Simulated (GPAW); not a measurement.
Runs of GPAW 26.7.0 on Ti. The structure is cubic, space group Im-3m (No. 229). The conventional cell has a = 3.282 Å, b = 3.282 Å, c = 3.282 Å, α = 90.00°, β = 90.00°, γ = 90.00°. Ti (site symmetry m-3m) is surrounded by 8 Ti at 2.84 Å. This isn't the form of Ti at room conditions, which is hcp.

```csv
level,potentials or basis,optimizer,fmax,max steps,eigensolver,gap on the mesh (eV),pressure (GPa),relaxed volume (Å³/atom)
revPBE+D3(BJ),"the program's PAW data sets (release 1.2.1) made for this functional, pw",FIRE,0.05 eV/Å,40,-,none,-0.5,15.83
PBEsol+D3(BJ),"PAW data sets generated in the run's folder for this functional, pw",LBFGS,0.02 eV/Å,100,-,none,0.0,15.60
PBEsol+D4,"PAW data sets generated in the run's folder for this functional, pw",BFGS,0.01 eV/Å,60,-,none,0.0,16.30
RPBE+D4,"the program's PAW data sets (release 1.2.1) made for this functional, pw",LBFGS,0.05 eV/Å,40,-,none,0.0,(b)
BLYP+D3(BJ),"PAW data sets generated in the run's folder for this functional, pw",LBFGS,0.05 eV/Å,40,davidson,none,-0.1,(a)
RPBE+D3(BJ),"the program's PAW data sets (release 1.2.1) made for this functional, pw",BFGS,0.05 eV/Å,40,-,none,-0.3,12.45
revPBE+D4,"the program's PAW data sets (release 1.2.1) made for this functional, pw",LBFGS,0.05 eV/Å,40,-,none,0.0,17.07
```

Alike in all rows: task relaxation of cell and atoms; no spin polarisation; cell relaxed; k mesh 11 × 11 × 11; cutoff (eV) 600; smearing fermi-dirac 0.05 eV.

**Question.** Estimate the missing entries.

**Answer.** (a) 15.26; (b) 17.15.

Caveats: the real-space grid changes only in steps as the cell moves; pairwise dispersion overbinds metals, which lowers pressure and volume; the volume moved by -10 % from the deposited cell, more than functionals usually miss (some runs); the volume moved by -12 % from the deposited cell, more than functionals usually miss (some runs); the volume moved by -14 % from the deposited cell, more than functionals usually miss (some runs); the volume moved by over 15 % at a fixed basis, so the end points are rough (some runs); the volume moved by -30 % from the deposited cell, more than functionals usually miss (some runs).

A gap of «none» marks a metal or a gap under the smearing width.

Runs at the PBE level aren't shown here.

Wall time of the runs: RPBE+D4 cell relaxation, 27 s; revPBE+D4 cell relaxation, 27 s; BLYP+D3(BJ) cell relaxation, 31 s; RPBE+D3(BJ) cell relaxation, 31 s; PBEsol+D3(BJ) cell relaxation, 32 s; PBEsol+D4 cell relaxation, 35 s; revPBE+D3(BJ) cell relaxation, 76 s. They ran on one thread of Arm Neoverse V1. The times give a sense of scale, and aren't a controlled comparison. The hosts were shared with other jobs.
